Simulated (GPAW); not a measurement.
The system is Fe.

```xyz
1
Lattice="-1.4430 1.4430 1.4430 1.4430 -1.4430 1.4430 1.4430 1.4430 -1.4430" Properties=species:S:1:pos:R:3 pbc="T T T"
Fe    0.0000    0.0000    0.0000
```

```yaml
Program: GPAW 26.7.0
Task: relaxation of cell and atoms
Functional: PBEsol
Dispersion: D3(BJ)+ATM
Potentials_or_basis: PAW data sets generated in the run's folder for this functional
Cutoff: 600 eV
Basis: pw
k_mesh: 13 × 13 × 13
Occupations: fermi-dirac, width 0.05 eV
Spin: collinear spin, ferromagnetic start
Starting_moments: "[3.0] μB"
```

At the start: pressure -19.4 GPa; volume 12.02 Å³/atom.

Q: How do energy, volume and symmetry change on relaxing?

A: Over 4 steps the energy falls by 87.8 meV/atom and the volume is 10.76 Å³/atom (-10.5 %); space group Im-3m (No. 229, to 0.05 Å); moment 2.05 μB per cell.

Step by step:
```
step  energy change (eV)  largest force (eV/Å)  pressure (GPa)  volume (Å³)
   1              0.0000                0.0000          -19.37        12.02
   2             -0.0697                0.0000          -10.46        11.29
   3             -0.0861                0.0000            3.54        10.59
   4             -0.0878                0.0000           -0.23        10.76
```

Final structure:
```yaml
crystal:
  lattice:
    - [-1.39061, 1.39061, 1.39061]
    - [1.39061, -1.39061, 1.39061]
    - [1.39061, 1.39061, -1.39061]
  atoms:
    - { symbol: Fe, position: [0.00000, 0.00000, 0.00000] }
```

Caveat: each step starts from the last one's moments, so a moment once lost doesn't come back; the real-space grid changes only in steps as the cell moves; pairwise dispersion overbinds metals, which lowers pressure and volume.

Cost: the GPAW run behind this took 83 s of wall time on one thread of Arm Neoverse V1. The host was shared, so the time is rough.
